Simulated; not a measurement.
# MgO2: As on a Mg site

What does As on a Mg site do to the electrons of MgO2? The defect is relaxed in a supercell and its densities are compared with the perfect crystal's.

Program: an electronic-structure code. Level of theory: DFT PBE, scalar-relativistic, plane waves, PAW. These are calculated values, not measurements.

## 1. The structure to begin with

It takes space group Pa-3 (No. 205, cubic). Conventional cell: a = 4.829 Å, b = 4.829 Å, c = 4.829 Å, α = 90.00°, β = 90.00°, γ = 90.00°. Around Mg (site symmetry -3) lie 6 O at 2.07 Å. O (site symmetry 3) has 1 O at 1.50 Å and 3 Mg at 2.07 Å as nearest neighbours.

As a file:

```
Mg O
1.0
    -4.82861    4.82861    4.82861
     4.82861   -4.82861    4.82861
     4.82861    4.82861   -4.82861
Mg O
16 32
Direct
  0.50000 0.25000 0.25000
  0.00000 0.75000 0.25000
  0.00000 0.25000 0.75000
  0.50000 0.75000 0.75000
  0.75000 0.25000 0.00000
  0.25000 0.75000 0.00000
  0.25000 0.25000 0.50000
  0.75000 0.75000 0.50000
  0.75000 0.00000 0.25000
  0.25000 0.50000 0.25000
  0.25000 0.00000 0.75000
  0.75000 0.50000 0.75000
  0.00000 0.00000 0.00000
  0.50000 0.50000 0.00000
  0.50000 0.00000 0.50000
  0.00000 0.50000 0.50000
  0.00000 0.16058 0.25000
  0.50000 0.66058 0.25000
  0.50000 0.16058 0.75000
  0.00000 0.66058 0.75000
  0.16058 0.25000 0.00000
  0.66058 0.75000 0.00000
  0.66058 0.25000 0.50000
  0.16058 0.75000 0.50000
  0.25000 0.00000 0.16058
  0.75000 0.50000 0.16058
  0.75000 0.00000 0.66058
  0.25000 0.50000 0.66058
  0.58942 0.08942 0.08942
  0.08942 0.58942 0.08942
  0.08942 0.08942 0.58942
  0.58942 0.58942 0.58942
  0.41058 0.41058 0.41058
  0.91058 0.91058 0.41058
  0.91058 0.41058 0.91058
  0.41058 0.91058 0.91058
  0.25000 0.00000 0.33942
  0.75000 0.50000 0.33942
  0.75000 0.00000 0.83942
  0.25000 0.50000 0.83942
  0.33942 0.25000 0.00000
  0.83942 0.75000 0.00000
  0.83942 0.25000 0.50000
  0.33942 0.75000 0.50000
  0.00000 0.33942 0.25000
  0.50000 0.83942 0.25000
  0.50000 0.33942 0.75000
  0.00000 0.83942 0.75000
```

The runs take a perfect supercell of 48 atoms; the defect goes to fractional position (0.500, 0.250, 0.250).

## 2. The perfect supercell

input.yaml

```yaml
crystal:
  lattice:
    - [-4.828612, 4.828612, 4.828612]
    - [4.828612, -4.828612, 4.828612]
    - [4.828612, 4.828612, -4.828612]
  atoms:
    - { symbol: Mg, position: [0.5, 0.25, 0.25] }
    - { symbol: Mg, position: [0.0, 0.75, 0.25] }
    - { symbol: Mg, position: [0.0, 0.25, 0.75] }
    - { symbol: Mg, position: [0.5, 0.75, 0.75] }
    - { symbol: Mg, position: [0.75, 0.25, 0.0] }
    - { symbol: Mg, position: [0.25, 0.75, 0.0] }
    - { symbol: Mg, position: [0.25, 0.25, 0.5] }
    - { symbol: Mg, position: [0.75, 0.75, 0.5] }
    - { symbol: Mg, position: [0.75, 0.0, 0.25] }
    - { symbol: Mg, position: [0.25, 0.5, 0.25] }
    - { symbol: Mg, position: [0.25, 0.0, 0.75] }
    - { symbol: Mg, position: [0.75, 0.5, 0.75] }
    - { symbol: Mg, position: [0.0, 0.0, 0.0] }
    - { symbol: Mg, position: [0.5, 0.5, 0.0] }
    - { symbol: Mg, position: [0.5, 0.0, 0.5] }
    - { symbol: Mg, position: [0.0, 0.5, 0.5] }
    - { symbol: O, position: [0.0, 0.160576, 0.25] }
    - { symbol: O, position: [0.5, 0.660576, 0.25] }
    - { symbol: O, position: [0.5, 0.160576, 0.75] }
    - { symbol: O, position: [0.0, 0.660576, 0.75] }
    - { symbol: O, position: [0.160576, 0.25, 0.0] }
    - { symbol: O, position: [0.660576, 0.75, 0.0] }
    - { symbol: O, position: [0.660576, 0.25, 0.5] }
    - { symbol: O, position: [0.160576, 0.75, 0.5] }
    - { symbol: O, position: [0.25, 0.0, 0.160576] }
    - { symbol: O, position: [0.75, 0.5, 0.160576] }
    - { symbol: O, position: [0.75, 0.0, 0.660576] }
    - { symbol: O, position: [0.25, 0.5, 0.660576] }
    - { symbol: O, position: [0.589424, 0.089424, 0.089424] }
    - { symbol: O, position: [0.089424, 0.589424, 0.089424] }
    - { symbol: O, position: [0.089424, 0.089424, 0.589424] }
    - { symbol: O, position: [0.589424, 0.589424, 0.589424] }
    - { symbol: O, position: [0.410576, 0.410576, 0.410576] }
    - { symbol: O, position: [0.910576, 0.910576, 0.410576] }
    - { symbol: O, position: [0.910576, 0.410576, 0.910576] }
    - { symbol: O, position: [0.410576, 0.910576, 0.910576] }
    - { symbol: O, position: [0.25, 0.0, 0.339424] }
    - { symbol: O, position: [0.75, 0.5, 0.339424] }
    - { symbol: O, position: [0.75, 0.0, 0.839424] }
    - { symbol: O, position: [0.25, 0.5, 0.839424] }
    - { symbol: O, position: [0.339424, 0.25, 0.0] }
    - { symbol: O, position: [0.839424, 0.75, 0.0] }
    - { symbol: O, position: [0.839424, 0.25, 0.5] }
    - { symbol: O, position: [0.339424, 0.75, 0.5] }
    - { symbol: O, position: [0.0, 0.339424, 0.25] }
    - { symbol: O, position: [0.5, 0.839424, 0.25] }
    - { symbol: O, position: [0.5, 0.339424, 0.75] }
    - { symbol: O, position: [0.0, 0.839424, 0.75] }
basis:
  ecutwfc: 420
  fft_grid_basis: typed
kpoints:
  mp_grid: { grid: [2, 2, 2] }
hamiltonian:
  xc: pbe
  pseudopotentials: { kind: paw }
scf:
  occupations: { method: gaussian, width: 0.05 }
output:
  forces: true
  stress: false
  eigenvalues: true
  bader: false
  write_density: true
  volumetric_format: npy
```

Started as:

```
$ dft run input.yaml --threads 4 --pin off --max-ram 10240MiB --backend cpu --events-out ev --progress --plain --runs-dir out
```

The program printed, shortened:

```text
Warning: RAYON_NUM_THREADS=4 ignored (pool sized by the plan → 4); use --threads N
[...]
Pseudopotentials: kind: paw
Pseudopotential: Mg, paw, valence charge 10, recommended cutoff 420 eV (normal), Mg.paw
Pseudopotential: O, paw, valence charge 6, recommended cutoff 420 eV (normal), O.paw
Functional definition: PBE
[...]
Crystal: 48 atoms, lattice volume = 450.326 Å³
Basis set: ecut = 420 eV, 8781 PW (Γ), exchange–correlation on 120×120×120 points (8 copies of the dense FFT grid, shifted against one another)
Bands: 224, of which v1, the nominal top of the filled ones, is band 176 counted from 1 (175 counted from 0)
Symmetry: 96 space group operations
Space group: Pa-3 (ITA 205), of the structure as read, at distance tolerance 7.7e-5 Å
[...]
SCF iter   6: F=-48940.002869 eV  HF=-48940.002869 eV  |F-HF|=1.40e-8  |Δ(HF+E_count)|=   1.43e-6  Δρ=3.85e-6  dr2=5.12e-8  ethr=2.84e-11  ⟨swp⟩=9.3  Hψ=2468  notcnv=0
[...]
SCF converged after 6 iterations
Free energy (F): -48940.002869 eV
[...]
E sigma→0 (E₀):  -48940.002869 eV
Fermi energy:    9.074737 eV
[...]
--- Forces (eV/Å), atoms counted from 1 ---
  atom   1  Mg    -0.00000000    -0.00000000    -0.00000000
  atom   2  Mg    -0.00000000    -0.00000000     0.00000000
  atom   3  Mg    -0.00000000     0.00000000     0.00000000
  atom   4  Mg    -0.00000000     0.00000000    -0.00000000
  atom   5  Mg    -0.00000000    -0.00000000     0.00000000
  atom   6  Mg    -0.00000000     0.00000000     0.00000000
  atom   7  Mg    -0.00000000     0.00000000    -0.00000000
  atom   8  Mg    -0.00000000    -0.00000000    -0.00000000
[...]
--- Band table (eV) ---
[...]
```

It took 7.7 s on 4 threads of Arm Neoverse N1, shared host; peak memory 1.5 GiB.

## 3. Relaxing the defect cell


input.yaml

```yaml
crystal:
  lattice:
    - [-4.828612, 4.828612, 4.828612]
    - [4.828612, -4.828612, 4.828612]
    - [4.828612, 4.828612, -4.828612]
  atoms:
    - { symbol: As, position: [0.4991937178, 0.2517579325, 0.2476250745], spin: 0.5 }
    - { symbol: Mg, position: [0.0, 0.75, 0.25] }
    - { symbol: Mg, position: [0.0, 0.25, 0.75] }
    - { symbol: Mg, position: [0.5, 0.75, 0.75] }
    - { symbol: Mg, position: [0.75, 0.25, 0.0] }
    - { symbol: Mg, position: [0.25, 0.75, 0.0] }
    - { symbol: Mg, position: [0.25, 0.25, 0.5] }
    - { symbol: Mg, position: [0.75, 0.75, 0.5] }
    - { symbol: Mg, position: [0.75, 0.0, 0.25] }
    - { symbol: Mg, position: [0.25, 0.5, 0.25] }
    - { symbol: Mg, position: [0.25, 0.0, 0.75] }
    - { symbol: Mg, position: [0.75, 0.5, 0.75] }
    - { symbol: Mg, position: [0.0, 0.0, 0.0] }
    - { symbol: Mg, position: [0.5, 0.5, 0.0] }
    - { symbol: Mg, position: [0.5, 0.0, 0.5] }
    - { symbol: Mg, position: [0.0, 0.5, 0.5] }
    - { symbol: O, position: [0.0, 0.160576, 0.25] }
    - { symbol: O, position: [0.5, 0.660576, 0.25] }
    - { symbol: O, position: [0.5, 0.160576, 0.75] }
    - { symbol: O, position: [0.0, 0.660576, 0.75] }
    - { symbol: O, position: [0.1520422199, 0.2475232185, -0.0009292513] }
    - { symbol: O, position: [0.660576, 0.75, 0.0] }
    - { symbol: O, position: [0.6598193216, 0.2405205808, 0.4979582531], spin: 0.5 }
    - { symbol: O, position: [0.160576, 0.75, 0.5] }
    - { symbol: O, position: [0.2501766313, 0.005899096, 0.1632324494], spin: 0.5 }
    - { symbol: O, position: [0.7501128581, 0.5005927687, 0.1637581541] }
    - { symbol: O, position: [0.75, 0.0, 0.660576] }
    - { symbol: O, position: [0.25, 0.5, 0.660576] }
    - { symbol: O, position: [0.5911584133, 0.0913956065, 0.0924309971], spin: 0.5 }
    - { symbol: O, position: [0.089424, 0.589424, 0.089424] }
    - { symbol: O, position: [0.089424, 0.089424, 0.589424] }
    - { symbol: O, position: [0.5891311111, 0.5909672366, 0.5927284372] }
    - { symbol: O, position: [0.4138825649, 0.4030741163, 0.4042265921], spin: 0.5 }
    - { symbol: O, position: [0.910576, 0.910576, 0.410576] }
    - { symbol: O, position: [0.910576, 0.410576, 0.910576] }
    - { symbol: O, position: [0.4158939554, 0.9084441785, 0.9062826937] }
    - { symbol: O, position: [0.2561324226, -0.0009956728, 0.3388217121] }
    - { symbol: O, position: [0.7497547543, 0.4974469954, 0.3408318122], spin: 0.5 }
    - { symbol: O, position: [0.75, 0.0, 0.839424] }
    - { symbol: O, position: [0.25, 0.5, 0.839424] }
    - { symbol: O, position: [0.3461576436, 0.2568456093, 0.0019279241], spin: 0.5 }
    - { symbol: O, position: [0.839424, 0.75, 0.0] }
    - { symbol: O, position: [0.8396218361, 0.2520615165, 0.5061579683] }
    - { symbol: O, position: [0.339424, 0.75, 0.5] }
    - { symbol: O, position: [0.0, 0.339424, 0.25] }
    - { symbol: O, position: [0.5, 0.839424, 0.25] }
    - { symbol: O, position: [0.5, 0.339424, 0.75] }
    - { symbol: O, position: [0.0, 0.839424, 0.75] }
magnetization:
  spin_polarized: true
basis:
  ecutwfc: 420
  fft_grid_basis: typed
kpoints:
  mp_grid: { grid: [2, 2, 2] }
hamiltonian:
  xc: pbe
  pseudopotentials: { kind: paw }
scf:
  occupations: { method: gaussian, width: 0.05 }
output:
  forces: true
  stress: false
  eigenvalues: false
  bader: false
  write_density: false
  volumetric_format: npy
  populations: true
relax:
  adjacent_minimum: "off"
  max_steps: 30
  f_tol: 0.05
```

Started as:

```
$ dft run input.yaml --threads 4 --pin off --max-ram 10240MiB --backend cpu --events-out ev --progress --plain --runs-dir out
```

The program printed:

```text
settings of this run that can trade accuracy for cost: output.eigenvalues: false. Do not mix this run's numbers with those of runs without the same settings; the input reference describes each key
Warning: RAYON_NUM_THREADS=4 ignored (pool sized by the plan → 4); use --threads N
Engine: dft, aarch64-unknown-linux-gnu
[... 1 set-up line as earlier in the session ...]
Pseudopotential: As, paw, valence charge 15, recommended cutoff 420 eV (normal), As.paw
[... 3 set-up lines as earlier in the session ...]
  parameter kappa = 0.804
  parameter beta = 0.06672455060314922
  exchange = pbe_x(kappa = kappa, mu = beta*pi^2/3)
  correlation = pbe_c(beta = beta)
Crystal: 48 atoms, lattice volume = 450.326 Å³
Basis set: ecut = 420 eV, 8781 PW (Γ), exchange–correlation on 120×120×120 points (8 copies of the dense FFT grid, shifted against one another)
Bands: 229, of which v1, the nominal top of the filled ones, is band 179 counted from 1 (178 counted from 0)
Symmetry: 1 space group operations
Space group: P1 (ITA 1), of the structure as read, at distance tolerance 7.7e-5 Å
Magnetic group: BNS 1.1 (UNI 1), of the structure as read, at distance tolerance 7.7e-5 Å
k-points: 8
Non-local potential: As, projectors of the file, l = 0: 2, l = 1: 2, l = 2: 3, l = 3: 1
Non-local potential: Mg, projectors of the file, l = 0: 3, l = 1: 2, l = 2: 1
Non-local potential: O, projectors of the file, l = 0: 2, l = 1: 2, l = 2: 1
PAW form: soft (Blöchl's): semilocal exchange-correlation on the pseudo side does not see the compensation charge
PAW one-centre angular grid: As, 590 points (default); XC on 64 Gauss nodes
PAW one-centre angular grid: Mg, 110 points (default); XC on 64 Gauss nodes
PAW one-centre angular grid: O, 110 points (default); XC on 64 Gauss nodes
Initial density: superposition of atomic densities (chi_scale 0.1, normalization cell, long waves kept (reshape's long-wave potential 0.07 eV rms))
Starting moments: Σ|m| = 3.5 μB on 7 of 48 sites
Initial wavefunctions: pseudopotential atomic-orbital guess
Functional: x = pbe(κ = 0.804, μ = 0.2195149727645171), c = pbe(β = 0.06672455060314922)
SCF iter   1: F=—  HF=-51882.355235 eV  |F-HF|=—  |Δ(HF+E_count)|=         —  Δρ=7.37e-2 (↑7.37e-2 ↓7.18e-2)  dr2=4.80e1  dr2_m=1.44e0  M=0.999 μB ∫|m|=1.478 μB  β_m=0.30  ethr=3.10e-3  ⟨swp⟩=6.0  Hψ=13755  notcnv=0  defer=52
preconditioner: auto → Resta (q_TF=auto, 2.625 Å⁻¹)  ε∞=3.8  [insulator: Δε(μ)=0.203 eV  Ē_g=15.626 eV  σ=0.050 eV  W_gap=1.00  n_scr=140 (ndim 8)  ℏωp=26.4 eV  f_vac=0.000  D(μ)=0.09/eV (n_scr^D=0)  ε∞_Penn≈3.8]
spin=Collinear: Resta preconditioning applied to the charge; magnetization (m = ρ↑ − ρ↓) channel mixes plain (no charge-response kernel on spin).
SCF iter   2: F=—  HF=-51872.872613 eV  |F-HF|=—  |Δ(HF+E_count)|=    9.48e0  Δρ=5.25e-2 (↑5.25e-2 ↓5.12e-2)  dr2=2.44e1  dr2_m=8.01e-1  M=0.833 μB ∫|m|=1.125 μB  β_m=0.30  ethr=3.10e-3  ⟨swp⟩=3.0  Hψ=6946  notcnv=0  defer=699
preconditioner: auto → Kerker (q_TF=auto, 2.625 Å⁻¹)  [metal: Δε(μ)=0.020 eV  Ē_g=15.716 eV  σ=0.050 eV  W_gap=0.22  n_scr=140 (ndim 8)  ℏωp=26.4 eV  f_vac=0.000  D(μ)=6.59/eV (n_scr^D=42)]
spin=Collinear: Kerker preconditioning applied to the charge; magnetization (m = ρ↑ − ρ↓) channel mixes plain (no charge-response kernel on spin).
SCF iter   3: F=—  HF=-51867.223281 eV  |F-HF|=—  |Δ(HF+E_count)|=    5.65e0  Δρ=3.24e-2 (↑3.24e-2 ↓2.89e-2)  dr2=9.18e0  dr2_m=6.40e-1  M=1.000 μB ∫|m|=1.267 μB  β_m=0.30  ethr=3.10e-3  ⟨swp⟩=3.2  Hψ=6664  notcnv=0  defer=700
SCF iter   4: F=—  HF=-51865.137199 eV  |F-HF|=—  |Δ(HF+E_count)|=    2.09e0  Δρ=1.32e-2 (↑1.32e-2 ↓1.27e-2)  dr2=1.90e0  dr2_m=2.28e-1  M=0.871 μB ∫|m|=0.979 μB  β_m=0.30  ethr=2.57e-3  ⟨swp⟩=3.4  Hψ=7712  notcnv=0  defer=709
[... 122 lines left out ...]
    - { symbol: O, position: [0.5008983520413147, 0.15913629425342068, 0.7449906961199385] }
    - { symbol: O, position: [-0.00036141262636584653, 0.6607983614836208, 0.7486772712233614] }
    - { symbol: O, position: [0.12438777788778109, 0.25077293280524854, 0.0016935728608593464] }
    - { symbol: O, position: [0.6593637609712201, 0.7493555698163442, 9.977833295649052e-6] }
    - { symbol: O, position: [0.6802731852633978, 0.25060420806629213, 0.5282183666359971] }
    - { symbol: O, position: [0.16057487046735308, 0.7503206020293232, 0.5009728593565044] }
    - { symbol: O, position: [0.23303575089789505, -0.014028390219738798, 0.14973140568941318] }
    - { symbol: O, position: [0.7608143245255474, 0.5077162977764147, 0.1606302199748078] }
    - { symbol: O, position: [0.7471127281333022, -0.004538258165926214, 0.658880400102394] }
    - { symbol: O, position: [0.25174199169739364, 0.4994641581394678, 0.6628491286558821] }
    - { symbol: O, position: [0.5925928737453501, 0.07851932385436541, 0.08103959273630171] }
    - { symbol: O, position: [0.09070667696406048, 0.5958868494385563, 0.09239250875782945] }
    - { symbol: O, position: [0.09201740414618004, 0.0896962354882116, 0.5923306996142168] }
    - { symbol: O, position: [0.5896963347606752, 0.5890416550505598, 0.587661259427865] }
    - { symbol: O, position: [0.40291579303794656, 0.42026729903267557, 0.41466353626386016] }
    - { symbol: O, position: [0.9142238548443244, 0.9111067502478926, 0.41386474266761614] }
    - { symbol: O, position: [0.9124139263051254, 0.41979449607515135, 0.9133365862733759] }
    - { symbol: O, position: [0.4091822541097662, 0.9050640022829126, 0.9078064624637394] }
    - { symbol: O, position: [0.2529797033553251, 0.0031863970897815855, 0.33810733041616814] }
    - { symbol: O, position: [0.755927109023465, 0.5058688566392506, 0.3350335611509151] }
    - { symbol: O, position: [0.7392745314722955, -0.005448837988131561, 0.8335879302831747] }
    - { symbol: O, position: [0.25190145780617523, 0.4970356068965508, 0.8403440708580523] }
    - { symbol: O, position: [0.3809616570209703, 0.25052697080449754, 0.010304133844535497] }
    - { symbol: O, position: [0.8390153154726819, 0.75304576287888, 0.0005945912516151716] }
    - { symbol: O, position: [0.8473265720990035, 0.24961320733098716, 0.5044641691899623] }
    - { symbol: O, position: [0.33762257352193714, 0.748845303907004, 0.49884174059820074] }
    - { symbol: O, position: [-0.007641911794285645, 0.33745261729588427, 0.2529637722311783] }
    - { symbol: O, position: [0.5003453643734311, 0.8387716691156916, 0.24870548611255264] }
    - { symbol: O, position: [0.4993007647265479, 0.3376672984156584, 0.7472581146818822] }
    - { symbol: O, position: [0.0013270234860171884, 0.8403532323443578, 0.7504181170479599] }
--- Löwdin populations: 48 sites ---
  site symbol       q [e]    m [muB]
     0     As     13.8496     0.0007
     1     Mg      8.4084     0.0000
     2     Mg      8.4109    -0.0025
     3     Mg      8.4082     0.0001
     4     Mg      8.4105    -0.0004
     5     Mg      8.4102    -0.0001
     6     Mg      8.4100    -0.0001
     7     Mg      8.4115    -0.0001
     8     Mg      8.4102    -0.0001
     9     Mg      8.4133    -0.0023
    10     Mg      8.4130    -0.0010
    11     Mg      8.4114     0.0001
    12     Mg      8.4129    -0.0024
    13     Mg      8.4127    -0.0011
    14     Mg      8.4109    -0.0000
    15     Mg      8.4110     0.0002
    16      O      6.7315    -0.0007
    17      O      6.7260    -0.0003
    18      O      6.7269     0.0060
    19      O      6.7350    -0.0001
    20      O      6.9804     0.6604
    21      O      6.7325     0.0005
    22      O      6.6545     0.0057
    23      O      6.7311     0.0003
    24      O      6.5745     0.0042
    25      O      6.7108     0.0064
    26      O      6.7324    -0.0008
    27      O      6.7351    -0.0004
    28      O      6.5605     0.0083
    29      O      6.7410    -0.0005
    30      O      6.7274    -0.0002
    31      O      6.7200     0.0000
    32      O      6.5856     0.0053
    33      O      6.7352    -0.0001
    34      O      6.7193     0.0201
    35      O      6.7165    -0.0004
    36      O      6.7158     0.0000
    37      O      6.5661    -0.0018
    38      O      6.7261     0.0156
    39      O      6.7290    -0.0000
    40      O      6.8472     0.2681
    41      O      6.7303     0.0006
    42      O      6.7347     0.0020
    43      O      6.7319     0.0006
    44      O      6.7208     0.0177
    45      O      6.7337    -0.0002
    46      O      6.7329     0.0000
    47      O      6.7261    -0.0002
  spilling = 0.005643 (of n_electrons = 357.000000)
settings of this run that can trade accuracy for cost: output.eigenvalues: false. Do not mix this run's numbers with those of runs without the same settings; the input reference describes each key
```

Run time: 9.1 min. Hardware: 4 threads of Arm Neoverse N1, shared host; peak memory 2.7 GiB.

| step | energy from step 1 (eV) | largest force component (eV/Å) |
| --- | --- | --- |
| 1 | 0.000 | 2.041 |
| 2 | -0.845 | 2.777 |
| 3 | -1.754 | 1.365 |
| 4 | -2.051 | 1.145 |
| 5 | -2.020 | 1.249 |
| 6 | -2.342 | 0.312 |
| 7 | -2.356 | 0.091 |
| 8 | -2.095 | 1.173 |
| 9 | -2.363 | 0.039 |

(Continued in part 2 of 4.)
